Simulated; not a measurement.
Ac:

```
CELL_PARAMETERS angstrom
0.00000 2.65550 2.65550
2.65550 0.00000 2.65550
2.65550 2.65550 0.00000
ATOMIC_POSITIONS crystal
Ac 0.00000 0.00000 0.00000
```

| Quantity | Value |
| --- | --- |
| Program | unnamed code |
| Task | single point |
| Functional | PBEsol |
| Potentials or basis | built-in PAW earlier set |
| Cutoff | 590 eV (not typed: the program's choice for these potentials) |
| k mesh | 9 × 9 × 9 |
| Occupations | fermi-dirac, width 0.05 eV |
| Spin | no spin polarisation |

On this cell: pressure 3.8 GPa; band gap on the k mesh none (metal or under the smearing width).

The same run follows on a disturbed copy (cell strained at random at fixed volume):

```
CELL_PARAMETERS angstrom
-0.04606 2.66445 2.78222
2.51965 -0.00122 2.73737
2.53683 2.63678 -0.01839
ATOMIC_POSITIONS crystal
Ac 0.98796 0.00686 0.99481
```

Task: What does the disturbed cell give?

Result: The energy (extrapolated to zero smearing) moves by +16.5 meV/atom; pressure 3.9 GPa; band gap on the k mesh none (metal or under the smearing width).

Stress tensor (GPa, compression positive):
```
 5.17  0.38  0.69
 0.38  4.08 -0.28
 0.69 -0.28  2.46
```

Caveats: spin-orbit coupling is left out, which moves the levels of the heavy elements; the PAW data sets come from PBE, with cores solved anew for the run's functional, which leaves a small shift of forces and pressure.

Cost: of two timed runs behind this (PBEsol single point), the shorter took 1.5 s of wall time and the longer 8.1 s, on 2 threads of Arm Neoverse V2. Launch command: `dft run input.yaml --threads 2 --pin off --max-ram 5632MiB --backend cpu --events-out ev --progress --plain --runs-dir out`. The hosts were shared, so the times are rough. The program was a development build.
